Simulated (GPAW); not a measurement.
Runs of GPAW 26.7.0 on CaO. It takes space group Fm-3m (No. 225, cubic). The conventional cell has a = 4.807 Å, b = 4.807 Å, c = 4.807 Å, α = 90.00°, β = 90.00°, γ = 90.00°. Ca (site symmetry m-3m) is surrounded by 6 O at 2.40 Å. O (site symmetry m-3m) has 6 Ca at 2.40 Å as nearest neighbours. The cell is a database's computed one.

| task | level | potentials or basis | cell | k mesh | band path | band points | optimizer | fmax | max steps | gap on the mesh (eV) | pressure (GPa) | relaxed volume (Å³/atom) |
| --- | --- | --- | --- | --- | --- | --- | --- | --- | --- | --- | --- | --- |
| band structure | revPBE | the program's PAW data sets (release 1.2.1) made for this functional, pw | as given | 10 × 10 × 10 | GXWKGLUWLK,UX | 60 | - | - | - | 3.77 | 5.0 | - |
| relaxation of cell and atoms | RPBE+D4 | the program's PAW data sets (release 1.2.1) made for this functional, pw | relaxed | 10 × 10 × 10 | - | - | FIRE | 0.01 eV/Å | 60 | 3.80 | -0.1 | 14.14 |
| band structure | revPBE | the program's PAW data sets (release 1.2.1) made for this functional, pw | as given | 8 × 8 × 8 | GXWKGLUWLK,UX | 100 | - | - | - | 3.77 | 5.0 | - |
| relaxation of cell and atoms | PBEsol+D3(BJ) | PAW data sets generated in the run's folder for this functional, pw | relaxed | 10 × 10 × 10 | - | - | LBFGS | 0.01 eV/Å | 40 | 3.57 | 0.0 | 13.25 |
| band structure | MS2 | GPAW PAW data sets (gpaw-data 1.2.1), pw | as given | 8 × 8 × 8 | GXWKGLUWLK,UX | 80 | - | - | - | 4.05 | 0.0 | - |
| relaxation of cell and atoms | RPBE+D3(BJ) | the program's PAW data sets (release 1.2.1) made for this functional, pw | relaxed | 10 × 10 × 10 | - | - | BFGS | 0.02 eV/Å | 100 | 3.73 | 0.0 | 12.07 |
| relaxation of cell and atoms | PBEsol+D4 | PAW data sets generated in the run's folder for this functional, pw | relaxed | 10 × 10 × 10 | - | - | LBFGS | 0.01 eV/Å | 40 | (a) | 0.1 | (c) |
| band structure | PBE | GPAW PAW data sets (gpaw-data 1.2.1), pw | as given | 10 × 10 × 10 | GXWKGLUWLK,UX | 100 | - | - | - | 3.69 | (b) | - |

Alike in all rows: no spin polarisation; cutoff (eV) 800; smearing fermi-dirac 0.05 eV.

Q: Estimate the missing entries.

A: (a) 3.58; (b) 2.2; (c) 13.47.

Caveats: the real-space grid changes only in steps as the cell moves (some runs); the PAW data sets were made with another functional, which shifts forces and pressure a little (some runs).

A k mesh can miss the band edges.

Not every run made on this cell is shown here.

Wall time of the runs with 2 atoms in the input: revPBE band structure (2 runs), 37 to 47 s each; PBE band structure, 59 s; PBEsol+D3(BJ) cell relaxation, 83 s; MS2 band structure, 1.7 min; RPBE+D3(BJ) cell relaxation, 1.8 min; PBEsol+D4 cell relaxation, 2.2 min; RPBE+D4 cell relaxation, 6.8 min. They ran on one thread of various AMD EPYC and Arm Neoverse processors. Each time covers all that its run computed. The hosts were shared with other jobs.
